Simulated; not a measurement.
# Random displacements in Al₃GaN₄

These are results of DFT PBE, scalar-relativistic, plane waves, PAW, not measurements. The runs took a 420 eV cutoff, a Γ-centred 6×8×4 mesh and Gaussian smearing (0.05 eV). No spin polarisation. Energies are free energies at this smearing, counted from the undisturbed cell; pressure is positive in compression.

Zero of the scan (relaxed at this level; it needn't be the usual structure):

```
Al Ga N
1.0
     5.08300    0.00000   -0.00018
     0.00000    3.15106    0.00000
    -0.00358    0.00000    5.45540
Al Ga N
3 1 4
Direct
  0.50017 0.50000 0.16730
  0.00065 0.50000 0.83503
  0.00094 0.00000 0.33148
  0.49941 0.00000 0.66622
  0.11010 0.00000 0.66627
  0.12283 0.50000 0.16717
  0.62584 0.50000 0.84123
  0.62366 0.00000 0.32529
```

The atoms are displaced (Å, in the unstrained cell):

| atom | ux | uy | uz |
| --- | --- | --- | --- |
| Al1 | 0.216 | -0.158 | -0.166 |
| Al2 | 0.054 | -0.063 | -0.133 |
| Al3 | -0.574 | 0.060 | -0.160 |
| Ga4 | -0.095 | -0.019 | -0.161 |
| N5 | 0.277 | -0.162 | 0.042 |
| N6 | 0.328 | 0.532 | -0.053 |
| N7 | -0.265 | -0.235 | 0.327 |
| N8 | 0.058 | 0.045 | 0.304 |

Strain (Voigt, engineering shear): (-0.0064, 0.0073, -0.0710, -0.0416, -0.0300, 0.0290).

(1) What are the energy change, the stress and the forces?

Answers

(1) ΔE = 3217.1 meV/atom; stress (xx, yy, zz, yz, xz, xy; compression positive) (103.59, 4.75, 196.09, 4.97, -64.97, 2.55) GPa; gap on the mesh 0.24 eV.
```csv
atom,Fx (eV/Å),Fy,Fz
Al1,-14.10,4.13,59.72
Al2,1.88,-0.16,1.85
Al3,35.20,-0.78,-7.70
Ga4,-1.27,-0.45,10.19
N5,-11.02,0.96,0.19
N6,-4.85,-1.47,0.05
N7,13.82,-2.00,-61.06
N8,-19.65,-0.22,-3.25
```

Cost: 1 run of about 0.48 core-minutes, on Intel Xeon Processor @ 2.70GHz (shared hosts).